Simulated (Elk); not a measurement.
Runs of Elk 11.2.3 (patched build) on GaN. Symmetry: Fm-3m, No. 225, cubic system. Conventional cell: a = 4.270 Å, b = 4.270 Å, c = 4.270 Å, α = 90.00°, β = 90.00°, γ = 90.00°. Ga (site symmetry m-3m) has 6 N at 2.14 Å as nearest neighbours. N (site symmetry m-3m) has 6 Ga at 2.14 Å as nearest neighbours. Measurements of this composition are mostly on another form, of space group No. 186.

```tsv
task	level	potentials or basis	band path	tasks	muffin-tin radii	gmaxvr	lmaxapw	rgkmax	gap on the mesh (eV)
band structure	TB-mBJ	APW+lo	G-X-W-K-G-L-U-W-L-K	[0, 21]	N 1.61, Ga 2.15 bohr	14	9	8	2.34
single point	PBE	APW+lo	-	[0]	N 1.61, Ga 2.15 bohr	14	9	8	0.56
band structure	PBEsol	APW+lo	G-X-W-K-G-L-U-W-L-K	[0, 21]	N 1.61, Ga 2.15 bohr	14	9	8	0.48
band structure	LDA	APW+lo	G-X-W-K-G-L-U-W-L-K	[0, 21]	N 1.61, Ga 2.15 bohr	14	9	8	(a)
```

Alike in all rows: no spin polarisation; cell as given; k mesh 11 × 11 × 11; smearing fermi-dirac 0.05 eV.

**Question.** Estimate the missing entries.

**Answer.** (a) 0.34.

Caveats: some core charge leaks from the spheres; the mesh misses the band edges, which the band path finds closer together (some runs); this is a model potential without an energy functional, so only levels have meaning (some runs); an odd mesh through Γ misses points on the zone boundary, where band edges often lie (some runs).

A k mesh can miss the band edges, and the runs leave out spin-orbit coupling on Ga.

Wall-clock times with 2 atoms in the input: LDA band structure, 14 s; PBEsol band structure, 14 s; PBE single point, 14 s; TB-mBJ band structure, 75 s. They ran on 2 threads of Arm Neoverse V1 or Arm Neoverse V2. Launch command: `OMP_NUM_THREADS=2 elk`. Each time covers all that its run computed. The hosts were shared, so the times are rough.
